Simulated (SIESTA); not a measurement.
NiPt:

```
Pt Ni
1.0
     1.35360    0.78150    4.22965
    -1.35360    0.78150    4.22965
     0.00000   -1.56300    4.22965
Pt Ni
1 1
Direct
  0.50000 0.50000 0.50000
  0.00000 0.00000 0.00000
```

The cell comes from a database or a generator and needn't be the stable form of this composition.

Base run:

```yaml
Program: SIESTA 5.4.2
Functional: PBEsol
Potentials_or_basis: PseudoDojo 0.4 standard (PBEsol files)
Basis: DZP (energy shift 0.003 Ry; two zetas on semicore shells)
Grid_cutoff: 800 Ry
Energy_shift: 0.003 Ry
k_mesh: 11 × 11 × 11
Occupations: fermi-dirac, width 0.05 eV
Spin: collinear spin, zero start
Starting_moments: "[0.0, 0.0] μB"
```

Its results: band gap on the k mesh none (metal or under the smearing width); pressure -7.9 GPa; net moment 0.00 μB per cell.

Q: The run is repeated on the same cell with these changes: spin from collinear spin, zero start to collinear spin, ferromagnetic start; moments at the start from [0.0, 0.0] to [0.0, 1.0]. What comes out?

A: Band gap on the k mesh none (metal or under the smearing width); pressure -6.4 GPa; net moment 1.05 μB per cell; site moments Pt +0.22; Ni +0.83 μB.

Caveats: short orbitals over semicore shells can move pressures by several GPa; the basis of atomic orbitals isn't converged, which shifts pressures, moduli and gaps.

Timing: of two timed runs behind this (PBEsol single point; inputs of 2 atoms), the shorter needed 3.9 min of wall time and the longer 4.4 min, on one thread of Arm Neoverse V1. Launch command of the longer: `siesta < NiPt.fdf > NiPt.out 2>&1`. The hosts were shared with other jobs.
